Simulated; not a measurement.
# Na2Se: properties at the relaxed cell, part 3 of 4

This session takes Na2Se and sets out to repeat the electronic structure at other levels of theory.

DFT PBE, scalar-relativistic, plane waves, PAW. Earlier steps stand in the parts before. Steps at another level of theory say so in their titles or inputs.

## 7. The same geometry with PBE with spin-orbit coupling

input.yaml

```yaml
crystal:
  lattice:
    - [0.0, 3.4242929081, 3.4242929081]
    - [3.4242929081, 0.0, 3.4242929081]
    - [3.4242929081, 3.4242929081, 0.0]
  atoms:
    - { symbol: Na, position: [0.25, 0.25, 0.25] }
    - { symbol: Na, position: [0.75, 0.75, 0.75] }
    - { symbol: Se, position: [0.0, 0.0, 0.0] }
basis:
  ecutwfc: 420
kpoints:
  mp_grid: { grid: [8, 8, 8] }
  band_path:
    path:
      - [[0.0, 0.0, 0.0], [0.5, 0.0, 0.5], [0.625, 0.25, 0.625]]
      - [[0.375, 0.375, 0.75], [0.0, 0.0, 0.0], [0.5, 0.5, 0.5], [0.5, 0.25, 0.75], [0.5, 0.0, 0.5]]
    npoints: 10
hamiltonian:
  xc: pbe
scf:
  occupations: { method: gaussian, width: 0.02 }
output:
  forces: true
  stress: true
  eigenvalues: true
  populations: true
  dos: { projected: true, de: 0.02 }
  bader: false
  write_density: true
  write_potential: true
  elf: true
  volumetric_format: npy
magnetization:
  noncollinear: true
  spin_orbit: true
```

Started as:

```
$ dft run input.yaml --threads 1 --pin off --max-ram 2560MiB --backend cpu --events-out ev --progress --plain --runs-dir out
```

What it wrote:

```text
Warning: RAYON_NUM_THREADS=1 ignored (pool sized by the plan → 1); use --threads N
Engine: dft, aarch64-unknown-linux-gnu
Pseudopotentials: kind: paw_fr
Pseudopotential: Na, paw_fr, valence charge 9, recommended cutoff 420 eV (normal), Na.paw#standard-fr
Pseudopotential: Se, paw_fr, valence charge 16, recommended cutoff 420 eV (normal), Se.paw#standard-fr
Functional definition: PBE
  parameter kappa = 0.804
  parameter beta = 0.06672455060314922
  exchange = pbe_x(kappa = kappa, mu = beta*pi^2/3)
  correlation = pbe_c(beta = beta)
non-collinear run that drives no moment, with spin-orbit: no starting moment large enough to seed its density (crystal.atoms[].spin), no starting occupations that ask for one, no magnetisation constraint and no magnetic field, so the semilocal B_xc is pinned to zero
Crystal: 3 atoms, lattice volume = 80.305 Å³
Basis set: ecut = 420 eV, 1471 PW (Γ), exchange–correlation on 72×72×72 points (8 copies of the dense FFT grid, shifted against one another)
Bands: 42, of which v1, the nominal top of the filled ones, is band 34 counted from 1 (33 counted from 0)
Symmetry: 48 space group operations + 48 with time reversal
Magnetic group: BNS 225.117 (UNI 1619), of the structure as read, at distance tolerance 4.3e-5 Å
k-points: 29 of 512
Projection manifold: j_resolved (fully-relativistic pseudo-atomic orbitals)
Non-local potential: Na, projectors of the file, l = 0: 3, l = 1: 4, l = 2: 2
Non-local potential: Se, projectors of the file, l = 0: 2, l = 1: 4, l = 2: 6, l = 3: 2
PAW form: soft (Blöchl's): semilocal exchange-correlation on the pseudo side does not see the compensation charge
PAW one-centre angular grid: Na, 110 points (default); XC on 185 of its mesh's 2595 points in the sphere
PAW one-centre angular grid: Se, 590 points (default); XC on 96 Gauss nodes
Initial density: superposition of atomic densities (chi_scale 0.1, normalization cell, long waves kept (reshape's long-wave potential 0.00 eV rms))
Initial wavefunctions: pseudopotential atomic-orbital guess
Functional: x = pbe(κ = 0.804, μ = 0.2195149727645171), c = pbe(β = 0.06672455060314922)
SCF iter   1: F=—  HF=-8446.651609 eV  |F-HF|=—  |Δ(HF+E_count)|=         —  Δρ=6.07e-2  dr2=2.99e0  dr2_m=0.00e0 (ungated)  ethr=3.10e-3  |M|=0.00e0 ∫|m|=0.00e0 μB  |m|>n=0.0e0 m-floor=0.0e0 τ_xc=0.0e0  β_m=0.30  ⟨swp⟩=10.1  Hψ=3343  notcnv=0
preconditioner: auto → none  [insulator: Δε(μ)=0.943 eV  Ē_g=8.383 eV  σ=0.020 eV  W_gap=1.00  n_scr=14 (ndim 8)  ℏωp=11.7 eV  f_vac=0.035  D(μ)=0.00/eV (n_scr^D=0)  ε∞_Penn≈3.0]
SCF iter   2: F=—  HF=-8445.572635 eV  |F-HF|=—  |Δ(HF+E_count)|=    1.08e0  Δρ=2.94e-2  dr2=5.83e-1  dr2_m=0.00e0 (ungated)  ethr=3.10e-3  |M|=0.00e0 ∫|m|=0.00e0 μB  |m|>n=0.0e0 m-floor=0.0e0 τ_xc=0.0e0  β_m=0.39  ⟨swp⟩=2.3  Hψ=1091  notcnv=0  defer=100
SCF iter   3: F=—  HF=-8445.351910 eV  |F-HF|=—  |Δ(HF+E_count)|=   2.21e-1  Δρ=9.73e-3  dr2=6.99e-2  dr2_m=0.00e0 (ungated)  ethr=1.71e-3  |M|=0.00e0 ∫|m|=0.00e0 μB  |m|>n=0.0e0 m-floor=0.0e0 τ_xc=0.0e0  β_m=0.54  ⟨swp⟩=2.1  Hψ=916  notcnv=0  defer=100
SCF iter   4: F=—  HF=-8445.338530 eV  |F-HF|=—  |Δ(HF+E_count)|=   1.34e-2  Δρ=1.67e-3  dr2=3.24e-3  dr2_m=0.00e0 (ungated)  ethr=2.06e-4  |M|=0.00e0 ∫|m|=0.00e0 μB  |m|>n=0.0e0 m-floor=0.0e0 τ_xc=0.0e0  β_m=0.58  ⟨swp⟩=2.6  Hψ=711  notcnv=0  defer=100
SCF iter   5: F=—  HF=-8445.338983 eV  |F-HF|=—  |Δ(HF+E_count)|=   4.54e-4  Δρ=2.28e-4  dr2=4.24e-5  dr2_m=0.00e0 (ungated)  ethr=9.52e-6  |M|=0.00e0 ∫|m|=0.00e0 μB  |m|>n=0.0e0 m-floor=0.0e0 τ_xc=0.0e0  β_m=0.79  ⟨swp⟩=2.0  Hψ=752  notcnv=0  defer=100
SCF iter   6: F=—  HF=-8445.339087 eV  |F-HF|=—  |Δ(HF+E_count)|=   1.04e-4  Δρ=1.11e-4  dr2=1.36e-5  dr2_m=0.00e0 (ungated)  ethr=1.25e-7  |M|=0.00e0 ∫|m|=0.00e0 μB  |m|>n=0.0e0 m-floor=0.0e0 τ_xc=0.0e0  β_m=0.60  ⟨swp⟩=2.0  Hψ=1084  notcnv=0  defer=100
SCF iter   7: F=—  HF=-8445.339081 eV  |F-HF|=—  |Δ(HF+E_count)|=   6.17e-6  Δρ=3.73e-5  dr2=1.32e-6  dr2_m=0.00e0 (ungated)  ethr=4.00e-8  |M|=0.00e0 ∫|m|=0.00e0 μB  |m|>n=0.0e0 m-floor=0.0e0 τ_xc=0.0e0  β_m=0.80  ⟨swp⟩=2.0  Hψ=994  notcnv=0  defer=100
SCF iter   8: F=-8445.339080 eV  HF=-8445.339080 eV  |F-HF|=1.18e-9  |Δ(HF+E_count)|=   6.80e-7  Δρ=2.61e-6  dr2=5.68e-9  dr2_m=0.00e0 (ungated)  ethr=2.94e-10  |M|=0.00e0 ∫|m|=0.00e0 μB  |m|>n=0.0e0 m-floor=0.0e0 τ_xc=0.0e0  ⟨swp⟩=11.2  Hψ=4264  notcnv=0
SCF 1 converged in 8 iterations: F = -8445.339080 eV  dr2 = 5.68e-9
NSCF: frozen V_eff on 62 k-points
SCF converged after 8 iterations
Magnetization: |M| = 0.0000 μB,  M = (+0.0000, +0.0000, +0.0000) μB
Absolute magnetization: 0.0000 μB (∫|m|)
  site 0: m = (+0.0000, +0.0000, +0.0000) μB, |m| = 0.0000 μB  (R = 1.22 Å)
  site 1: m = (+0.0000, +0.0000, +0.0000) μB, |m| = 0.0000 μB  (R = 1.22 Å)
  site 2: m = (+0.0000, +0.0000, +0.0000) μB, |m| = 0.0000 μB  (R = 1.22 Å)
Free energy (F): -8445.339080 eV
Harris-Foulkes:  -8445.339080 eV  (|F-HF|=1.18e-9)
Internal energy: -8445.339080 eV  (E = F + TS)
E sigma→0 (E₀):  -8445.339080 eV
Fermi energy:    3.637720 eV
--- Per-component energies (eV) ---
  E_band       = -862.271668
  E_kinetic    = 361.446843
  E_local      = -5470.217234  (includes V_loc(G=0)·N_el)
  E_nonlocal   = -365.627664
  E_hartree    = 2336.232818
  E_xc         = -183.395492
  E_vxc        = -199.979401  (∫ρ·V_xc dr)
  E_paw        = -2437.821546  (= ΣΔE_a)
  E_vpaw       = 139.637801  (= ΣTr[D̂ρ^β])
  E_aug_tail   = -0.000641  (compensation charges beyond the density's cutoff)
  E_ewald      = -2685.956166
  E_smearing   = -0.000000  (= −TS)
  E_closure    = 0.000000  (closes the sum)
  Σ components = -8445.339080   (vs F -8445.339080, Δ=0.00e0)
--- Forces (eV/Å), atoms counted from 1 ---
  atom   1  Na     0.00000000    -0.00000000     0.00000000
  atom   2  Na     0.00000000    -0.00000000     0.00000000
  atom   3  Se     0.00000000     0.00000000     0.00000000
  max |Σ_I F_I| component: 1.91e-17 eV/Å
--- Stress (GPa, compression-positive) ---
        0.007617      -0.000000      -0.000000
        0.000000       0.007617      -0.000000
        0.000000       0.000000       0.007617
  P = ⅓ Tr σ = 0.0076 GPa (0.076 kbar)
--- Band table (eV; the first three rows and the last of 29) ---
  k-point 0: bands = ["-48.0751", "-48.0751", "-48.0687", "-48.0687", "-43.0970", "-43.0970", "-43.0970", "-43.0970", "-42.2043", "-42.2043", "-42.2028", "-42.2028", "-42.2028", "-42.2028", "-20.1304", "-20.1304", "-20.0960", "-20.0960", "-19.9526", "-19.9526", "-19.9526", "-19.9526", "-19.9173", "-19.9173", "-19.9173", "-19.9173", "-7.9730", "-7.9730", "2.3428", "2.3428", "2.6868", "2.6868", "2.6868", "2.6868", "4.5885", "4.5885", "9.5509", "9.5509", "9.5614", "9.5614", "9.5614", "9.5614"]
  k-point 1: bands = ["-48.0749", "-48.0749", "-48.0690", "-48.0690", "-43.0970", "-43.0970", "-43.0970", "-43.0970", "-42.2043", "-42.2043", "-42.2028", "-42.2028", "-42.2028", "-42.2028", "-20.1293", "-20.1293", "-20.0976", "-20.0976", "-19.9515", "-19.9515", "-19.9513", "-19.9513", "-19.9191", "-19.9191", "-19.9188", "-19.9188", "-7.9466", "-7.9466", "2.0966", "2.0966", "2.4959", "2.4959", "2.6618", "2.6618", "5.0993", "5.0993", "9.3489", "9.3489", "9.6578", "9.6578", "9.6657", "9.6657"]
  k-point 2: bands = ["-48.0742", "-48.0742", "-48.0697", "-48.0697", "-43.0970", "-43.0970", "-43.0970", "-43.0970", "-42.2043", "-42.2043", "-42.2028", "-42.2028", "-42.2028", "-42.2028", "-20.1261", "-20.1261", "-20.1019", "-20.1019", "-19.9486", "-19.9486", "-19.9477", "-19.9477", "-19.9240", "-19.9240", "-19.9227", "-19.9227", "-7.8817", "-7.8817", "1.4926", "1.4926", "2.3963", "2.3963", "2.6038", "2.6038", "5.9467", "5.9467", "9.0134", "9.0134", "9.5567", "9.5567", "9.5611", "9.5611"]
  k-point 28: bands = ["-48.0719", "-48.0719", "-48.0719", "-48.0719", "-43.0970", "-43.0970", "-43.0970", "-43.0970", "-42.2043", "-42.2043", "-42.2028", "-42.2028", "-42.2028", "-42.2028", "-20.1185", "-20.1185", "-20.1171", "-20.1171", "-19.9519", "-19.9519", "-19.9501", "-19.9501", "-19.9204", "-19.9204", "-19.9203", "-19.9203", "-7.7267", "-7.7267", "1.3776", "1.3776", "1.5703", "1.5703", "1.9660", "1.9660", "7.1147", "7.1147", "9.0748", "9.0748", "9.1737", "9.1737", "9.2507", "9.2507"]
--- Löwdin populations: 3 sites ---
  site symbol       q [e]
     0     Na      8.3789
     1     Na      8.3789
     2     Se     17.1612
  spilling = 0.002383 (of n_electrons = 34.000000)
```

Wall time 53 s (1 thread of Arm Neoverse V1, shared host); peak memory 0.56 GiB.

Per atom:

```
atom  Löwdin electrons
 Na1              8.38
 Na2              8.38
 Se3             17.16
```

From bands.tsv, the levels nearest the gap at the path's corners, in eV from the valence-band top:

```tsv
point	band 31	band 32	band 33	band 34	band 35	band 36	band 37	band 38
Γ	0.00	0.00	0.00	0.00	1.90	1.90	6.86	6.86
X	-0.71	-0.71	-0.53	-0.53	3.38	3.38	5.16	5.16
U	-1.09	-1.09	-0.49	-0.49	4.06	4.06	5.71	5.71
K	-1.09	-1.09	-0.49	-0.49	4.06	4.06	5.71	5.71
Γ	0.00	0.00	0.00	0.00	1.90	1.90	6.86	6.86
L	-0.37	-0.37	-0.16	-0.16	3.97	3.97	6.13	6.13
W	-1.12	-1.12	-0.72	-0.72	4.43	4.43	6.39	6.39
X	-0.71	-0.71	-0.53	-0.53	3.38	3.38	5.16	5.16
```

Highest filled and lowest empty level along the path:

```
distance (1/Å)  highest filled (eV)  lowest empty (eV)
          0.00                 0.00               1.90
          0.37                -0.20               3.23
          0.73                -0.48               3.53
          0.98                -0.54               3.42
          1.11                -0.55               3.67
          1.24                -0.49               4.06
          1.53                -0.28               4.81
          1.92                -0.07               2.85
          2.29                 0.00               2.00
          2.61                -0.08               3.26
          2.93                -0.16               3.95
          3.20                -0.28               4.38
          3.46                -0.55               4.61
          3.70                -0.72               4.38
          3.89                -0.64               3.80
          4.07                -0.53               3.40
```

States per cell in windows of 1 eV, from dos.tsv and pdos.tsv (zero at the valence-band top):

```csv
from,to,total,Na 3s,Se 4p
-8,-7,0.00,0.00,0.00
-7,-6,0.00,0.00,0.00
-6,-5,0.00,0.00,0.00
-5,-4,0.00,0.00,0.00
-4,-3,0.00,0.00,0.00
-3,-2,0.00,0.00,0.00
-2,-1,2.11,0.44,1.62
-1,0,3.89,0.13,3.68
0,1,0.00,0.00,0.00
1,2,0.00,0.00,0.00
2,3,0.08,0.05,0.01
3,4,0.68,0.31,0.09
4,5,1.23,0.50,0.10
5,6,1.65,0.88,0.11
```

The solved bands begin to run out at 6.4 eV, so nothing above is shown.

A further 28 or so states lie below the table's range.

The maps below are laid out on this run's own conventional cell (a, b, c = 6.849, 6.849, 6.849 Å).

Density in a lattice plane of the grid's cell (edges 6.85 and 6.85 Å, at 0.250 of the third edge), which holds Na.

Ten even steps from '0' (0.03 e/Å³) to '9' (20.75 e/Å³):
```
000000000000000000000000
000000000000000000000000
000000000000000000000000
000003530000000003530000
000016961000000016961000
000003530000000003530000
000000000000000000000000
000000000000000000000000
000000000000000000000000
000000000000000000000000
000000000000000000000000
000000000000000000000000
000000000000000000000000
000003530000000003530000
000016961000000016961000
000003530000000003530000
000000000000000000000000
000000000000000000000000
000000000000000000000000
000000000000000000000000
```
Columns run along the first of these edges and rows up along the second, over one cell in 24 and 20 even steps from the bottom left corner. Atoms in the plane (fractional): Na at (0.25, 0.25), Na at (0.75, 0.75), Na at (0.25, 0.75), Na at (0.75, 0.25).

ELF in the same plane.

Ten even steps from ' ' (0.01) to '@' (0.63):
```
@@%%##--..      ..--##%%@@%%##--..      ..--##%%
##**--              --**##**--              --**
--::    ::**%%**::    ::--::    ::**%%**::    ::
..    ::@@@@##@@%%::    ..    ::@@@@##@@%%::    
      ==@@**::**@@==          ==@@**::**@@==    
..    ::%%@@##@@@@::    ..    ::%%@@##@@@@::    
--::    ::**%%**::    ::--::    ::**%%**::    ::
##**--              --**##**--              --**
@@%%##--..      ..--##%%@@%%##--..      ..--##%%
@@@@%%++::      ::++%%@@@@@@%%++::      ::++%%@@
@@%%##--..      ..--##%%@@%%##--..      ..--##%%
##**--              --**##**--              --**
--::    ::**%%**::    ::--::    ::**%%**::    ::
..    ::@@@@##@@%%::    ..    ::@@@@##@@%%::    
      ==@@**::**@@==          ==@@**::**@@==    
..    ::%%@@##@@@@::    ..    ::%%@@##@@@@::    
--::    ::**%%**::    ::--::    ::**%%**::    ::
##**--              --**##**--              --**
@@%%##--..      ..--##%%@@%%##--..      ..--##%%
@@@@%%++::      ::++%%@@@@@@%%++::      ::++%%@@
```
Columns run along the first of these edges and rows up along the second, over one cell in 24 and 20 even steps from the bottom left corner. Atoms in the plane (fractional): Na at (0.25, 0.25), Na at (0.75, 0.75), Na at (0.25, 0.75), Na at (0.75, 0.25).

Both are smooth fields of the valence electrons: close to the nuclei they are not physical.

The highest ELF values outside the cores: 0.81 in the shell around Se, 1.0 Å from Se.

## 8. Seeking the band edges over the whole zone (PBE with spin-orbit coupling)

input.yaml

```yaml
crystal:
  lattice:
    - [0.0, 3.4242929081, 3.4242929081]
    - [3.4242929081, 0.0, 3.4242929081]
    - [3.4242929081, 3.4242929081, 0.0]
  atoms:
    - { symbol: Na, position: [0.25, 0.25, 0.25] }
    - { symbol: Na, position: [0.75, 0.75, 0.75] }
    - { symbol: Se, position: [0.0, 0.0, 0.0] }
basis:
  ecutwfc: 420
kpoints:
  mp_grid: { grid: [8, 8, 8] }
  band_path: { path: [VBM, CBM], npoints: 2 }
hamiltonian:
  xc: pbe
scf:
  occupations: { method: gaussian, width: 0.02 }
output:
  forces: false
  stress: false
  eigenvalues: true
magnetization:
  noncollinear: true
  spin_orbit: true
checkpoint:
  read: start.run
  write: ck
  compress: false
  write_wavefunctions: false
  write_every: 100000
```

Started as:

```
$ dft run input.yaml --threads 1 --pin off --max-ram 2560MiB --backend cpu --events-out ev --progress --plain --runs-dir out
```

What it wrote (excerpt; [...] marks lines left out):

```text
Warning: checkpoint.read: basis.xc_grid differs: saved 2, current 1 (points along each axis for each point of the dense box; where the key is left out runs that use forces, runs that use the stress, dielectric runs by a finite field, finite-displacement phonons, runs of [...]
Warning: RAYON_NUM_THREADS=1 ignored (pool sized by the plan → 1); use --threads N
[...]
Pseudopotentials: kind: paw_fr
Pseudopotential: Na, paw_fr, valence charge 9, recommended cutoff 420 eV (normal), Na.paw#standard-fr
[...]
NSCF: frozen V_eff on 2 k-points
NSCF: frozen V_eff on 2 k-points
NSCF: frozen V_eff on 2 k-points
NSCF: frozen V_eff on 2 k-points
NSCF: frozen V_eff on 2 k-points
NSCF: frozen V_eff on 3 k-points
SCF converged after 2 iterations
Magnetization: |M| = 0.0000 μB,  M = (+0.0000, +0.0000, +0.0000) μB
Absolute magnetization: 0.0000 μB (∫|m|)
  site 0: m = (+0.0000, +0.0000, +0.0000) μB, |m| = 0.0000 μB  (R = 1.22 Å)
  site 1: m = (+0.0000, +0.0000, +0.0000) μB, |m| = 0.0000 μB  (R = 1.22 Å)
  site 2: m = (+0.0000, +0.0000, +0.0000) μB, |m| = 0.0000 μB  (R = 1.22 Å)
Free energy (F): -8445.339148 eV
[...]
E sigma→0 (E₀):  -8445.339148 eV
Fermi energy:    3.637742 eV
[...]
--- Band table (eV; the first three rows and the last of 29) ---
[...]
```

It took 34 s on 1 thread of Arm Neoverse V1, shared host; peak memory 0.47 GiB.

## 9. Eigenvalues a small step from each edge (PBE with spin-orbit coupling)

input.yaml: that of step 8 with these lines changed.

```diff
@@ -13,3 +13,2 @@
   mp_grid: { grid: [8, 8, 8] }
-  band_path: { path: [VBM, CBM], npoints: 2 }
 hamiltonian:
@@ -22,2 +21,35 @@
   eigenvalues: true
+  eigenstates:
+    kpoints:
+      - [0.0, 0.0, 0.0]
+      - [0.0, 0.010899863, 0.010899863]
+      - [0.0, -0.010899863, -0.010899863]
+      - [0.010899863, 0.0, 0.010899863]
+      - [-0.010899863, 0.0, -0.010899863]
+      - [0.010899863, 0.010899863, 0.0]
+      - [-0.010899863, -0.010899863, 0.0]
+      - [0.007707367, 0.007707367, 0.015414734]
+      - [-0.007707367, -0.007707367, -0.015414734]
+      - [0.007707367, 0.015414734, 0.007707367]
+      - [-0.007707367, -0.015414734, -0.007707367]
+      - [0.015414734, 0.007707367, 0.007707367]
+      - [-0.015414734, -0.007707367, -0.007707367]
+      - [0.012586078, 0.012586078, 0.012586078]
+      - [-0.012586078, -0.012586078, -0.012586078]
+      - [0.0, 0.0, 0.0]
+      - [0.0, 0.010899863, 0.010899863]
+      - [0.0, -0.010899863, -0.010899863]
+      - [0.010899863, 0.0, 0.010899863]
+      - [-0.010899863, 0.0, -0.010899863]
+      - [0.010899863, 0.010899863, 0.0]
+      - [-0.010899863, -0.010899863, 0.0]
+      - [0.007707367, 0.007707367, 0.015414734]
+      - [-0.007707367, -0.007707367, -0.015414734]
+      - [0.007707367, 0.015414734, 0.007707367]
+      - [-0.007707367, -0.015414734, -0.007707367]
+      - [0.015414734, 0.007707367, 0.007707367]
+      - [-0.015414734, -0.007707367, -0.007707367]
+      - [0.012586078, 0.012586078, 0.012586078]
+      - [-0.012586078, -0.012586078, -0.012586078]
+    e_range: [-3.401742, 3.401742]
 magnetization:
```

Started as:

```
$ dft run input.yaml --threads 1 --pin off --max-ram 2560MiB --backend cpu --events-out ev --progress --plain --runs-dir out
```

What it wrote (excerpt; [...] marks lines left out):

```text
[...]
NSCF: frozen V_eff on 30 k-points
SCF converged after 2 iterations
Magnetization: |M| = 0.0000 μB,  M = (+0.0000, +0.0000, +0.0000) μB
Absolute magnetization: 0.0000 μB (∫|m|)
  site 0: m = (+0.0000, +0.0000, +0.0000) μB, |m| = 0.0000 μB  (R = 1.22 Å)
  site 1: m = (+0.0000, +0.0000, +0.0000) μB, |m| = 0.0000 μB  (R = 1.22 Å)
  site 2: m = (+0.0000, +0.0000, +0.0000) μB, |m| = 0.0000 μB  (R = 1.22 Å)
Free energy (F): -8445.339148 eV
[...]
E sigma→0 (E₀):  -8445.339148 eV
Fermi energy:    3.637742 eV
[...]
--- Band table (eV; the first three rows and the last of 29) ---
[...]
```

Wall time 35 s (1 thread of Arm Neoverse V1, shared host); peak memory 0.47 GiB.

The search puts the valence top at k = (0.000, 0.000, 0.000) and the conduction bottom at (0.000, 0.000, 0.000), 1.90 eV apart.

Curvature masses (electron masses; step 0.02 1/Å; n/a where the band is flat or the point is no extremum):

```
 carrier       band     x     y     z  [110]  [101]  [011]  [111]
    hole  34 spinor  2.11  2.11  2.11   4.04   4.04   4.04   5.53
    hole  33 spinor  2.11  2.11  2.11   4.04   4.04   4.04   5.53
    hole  32 spinor  0.43  0.43  0.43   0.39   0.39   0.39   0.38
    hole  31 spinor  0.43  0.43  0.43   0.39   0.39   0.39   0.38
electron  35 spinor  0.23  0.23  0.23   0.23   0.23   0.23   0.23
electron  36 spinor  0.23  0.23  0.23   0.23   0.23   0.23   0.23
```

[end of part 3 of 4]
